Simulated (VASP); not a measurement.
# Settings for BN: relaxation with set parts of the cell free

BN, sheet, 2 atoms in the cell. PBE, constrained relaxation; PAW potentials N, B (PBE set). VASP 6.6.1.

Wanted: in-plane lengths a, b within 0.2 %.

The series start from Vacuum (Å): 12; Cutoff ENCUT (eV): 550; k mesh: 8 × 8 × 1; EDIFFG: -0.01. Each series keeps the choices made before it, and each single choice may use up half of a tolerance. Times cover all steps of a run.

## Vacuum (Å)

| Vacuum (Å) | In-plane lengths a, b, largest deviation against the largest value | Time (s) |
|---|---|---|
| 8 | 0.0016 % | 36 |
| 12 | 0 % | 60 |
| 16 | 0.0004 % | 89 |
| 20 (reference) | 0 % | 116 |

Chosen: 8, the loosest value from which every tighter one stays within half of the tolerance.

## Cutoff ENCUT (eV)

| Cutoff ENCUT (eV) | In-plane lengths a, b, largest deviation against the largest value | Time (s) |
|---|---|---|
| 350 | 0.91 % | 24 |
| 400 | 0.35 % | 31 |
| 450 | 0.072 % | 35 |
| 500 | 0.01 % | 35 |
| 550 | 0.0004 % | 36 |
| 600 | 0.0096 % | 41 |
| 700 (reference) | 0 % | 52 |

Chosen: 450.

## k mesh

| k mesh | In-plane lengths a, b, largest deviation against the largest value | Time (s) |
|---|---|---|
| 4 × 4 × 1 | 0.019 % | 18 |
| 6 × 6 × 1 | 0.0052 % | 24 |
| 8 × 8 × 1 | 0.0004 % | 35 |
| 10 × 10 × 1 | 0.0008 % | 45 |
| 14 × 14 × 1 (reference) | 0 % | 76 |

Chosen: 4 × 4 × 1.

## EDIFFG

| EDIFFG | In-plane lengths a, b, largest deviation against the largest value | Time (s) |
|---|---|---|
| -0.05 | 0.11 % | 14 |
| -0.02 | 0 % | 18 |
| -0.01 | 0 % | 18 |
| -0.005 (reference) | 0 % | 18 |

Chosen: -0.02.

The chosen run and the next tighter one took the same steps, so the threshold itself isn't tested here.

## All choices together

| Input | In-plane lengths a, b, largest deviation against the largest value |
|---|---|
| cell relaxed without constraints, so the vacuum is free to shrink (naive) | 0.0024 % |
| chosen settings | 0.094 % |
| reference settings throughout | 0 % |

The tolerance is met.

Values of the reference run: In-plane lengths a, b: 2.512, 2.512 Å.

## The input

INCAR.step1:
```
SYSTEM = BN
ALGO = Normal ; EDIFF = 1E-7
EDIFFG = -0.02 ; ENCUT = 450
IBRION = 2 ; ISIF = 3
ISMEAR = 0 ; ISYM = 0
KPAR = 2 ; LASPH = .TRUE.
LATTICE_CONSTRAINTS = .TRUE. .TRUE. .FALSE. ; LCHARG = .FALSE.
LREAL = .FALSE. ; LWAVE = .FALSE.
NELM = 100 ; NSW = 50
POTIM = 0.5 ; PREC = Accurate
SIGMA = 0.05
```

INCAR.step3:
```
SYSTEM = BN
ALGO = Normal ; EDIFF = 1E-7
ENCUT = 450 ; ISIF = 2
ISMEAR = 0 ; ISYM = 0
KPAR = 2 ; LASPH = .TRUE.
LCHARG = .FALSE. ; LREAL = .FALSE.
LWAVE = .FALSE. ; NELM = 100
NSW = 0 ; PREC = Accurate
SIGMA = 0.05
```

KPOINTS:
```
Automatic mesh
0
Gamma
  4 4 1
  0 0 0
```

POSCAR.step1:
```
BN
1.0
   -1.2741020000     -2.2068100000      0.0000000000
    2.5482050000      0.0000000000      0.0000000000
    0.0000000000      0.0000000000      8.0026880000
N B
1 1
Direct
    0.0004470000      0.0078440000      0.4998320600
    0.6662200000      0.3254890000      0.5001679400
```

POSCAR.step3:
```
BN
1.0
   -1.2549819680     -2.1737017115      0.0000000000
    2.5099496802      0.0000123850      0.0000000000
    0.0000000000      0.0000000000      8.0026880000
N B
1 1
Direct
    0.9999971626      0.0000032105      0.4999954018
    0.6666698374      0.3333297895      0.5000045982
```

Commands (each step's output is kept before the next begins):
```
cat potpaw_PBE.64/N/POTCAR potpaw_PBE.64/B/POTCAR > POTCAR
cp INCAR.step1 INCAR
cp POSCAR.step1 POSCAR
mpirun -np 4 vasp_std > vasp.out
cp CONTCAR POSCAR
mpirun -np 4 vasp_std > vasp.out
# POSCAR: the CONTCAR of the step before
cp INCAR.step3 INCAR
cp POSCAR.step3 POSCAR
mpirun -np 4 vasp_std > vasp.out
```

The naive input happens to agree within the tolerance here, in 62 s.

The chosen input took VASP 6.6.1 18 s on 4 cores (Intel Xeon Platinum 8259CL @ 2.50GHz (Skylake/Cascade Lake)), a shared host.
